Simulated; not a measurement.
# SnF₄: start and end of a relaxation

The cell of SnF₄ is invented: random cell by space group and Wyckoff sites (Im-3m, No. 229). Lengths were set from tabulated atomic sizes, so they are only a guess.

start.cif

```cif
data_structure
_symmetry_space_group_name_H-M 'P 1'
_symmetry_Int_Tables_number 1
_cell_length_a 4.6883
_cell_length_b 4.6883
_cell_length_c 4.6883
_cell_angle_alpha 109.471
_cell_angle_beta 109.471
_cell_angle_gamma 109.471
_cell_volume 79.33
loop_
_atom_site_label
_atom_site_type_symbol
_atom_site_fract_x
_atom_site_fract_y
_atom_site_fract_z
_atom_site_occupancy
Sn1 Sn 0.00000 0.00000 0.00000 1
F1 F 0.50000 0.50000 0.50000 1
F2 F 0.00000 0.00000 0.50000 1
F3 F 0.00000 0.50000 0.00000 1
F4 F 0.50000 0.00000 0.00000 1
```

All numbers below come from DFT PBE, scalar-relativistic, plane waves, PAW. Cutoff 420 eV, Gaussian smearing, Γ-centred meshes. Cell and atoms relax first on a coarse mesh and then on a finer one. In between, the cell is made exact in the group found at 0.06 Å. In metals the finer mesh still leaves noise of several meV/atom or more. The steps can't lower the symmetry of their start. No spin polarisation.

end.cif

```cif
data_structure
_symmetry_space_group_name_H-M 'P 1'
_symmetry_Int_Tables_number 1
_cell_length_a 4.2542
_cell_length_b 4.2542
_cell_length_c 4.2542
_cell_angle_alpha 109.471
_cell_angle_beta 109.471
_cell_angle_gamma 109.471
_cell_volume 59.27
loop_
_atom_site_label
_atom_site_type_symbol
_atom_site_fract_x
_atom_site_fract_y
_atom_site_fract_z
_atom_site_occupancy
Sn1 Sn 0.00000 0.00000 0.00000 1
F1 F 0.50000 0.50000 0.50000 1
F2 F 0.00000 0.00000 0.50000 1
F3 F 0.00000 0.50000 0.00000 1
F4 F 0.50000 0.00000 0.00000 1
```

The symmetry stays Im-3m (No. 229). The volume per atom shrinks by 25.3 %, from 15.9 to 11.9 Å³. The shortest distance goes from 2.34 Å (Sn–F) to 2.13 Å (Sn–F). The energy falls by about 0.30 eV/atom (the start's value is from the coarse mesh).

```yaml
Volume_per_atom: 11.85 Å³
Density: 5.45 g/cm³
Formation_energy: −2.10 eV/atom
Gap_on_the_12×12×12_mesh_of_the_5-atom_cell: 0 eV (the bands meet within 0.015 eV)
```

Formation energies are uncorrected and refer to the elements' standard structures at the same level (F₂ as a molecule). The references include grey tin.

The last run used Gaussian smearing of 0.10 eV. The zero gap may come from the functional, which often closes small gaps. A structure relaxed within its symmetry needn't be a true minimum. In all, the 4 runs took 28 s on 1 thread of Arm Neoverse V2 (shared host). Another cell of SnF4 relaxed alike, in I4/mmm (a cell as deposited in COD), lies 254 meV/atom lower, so this cell isn't the stable form at this level.
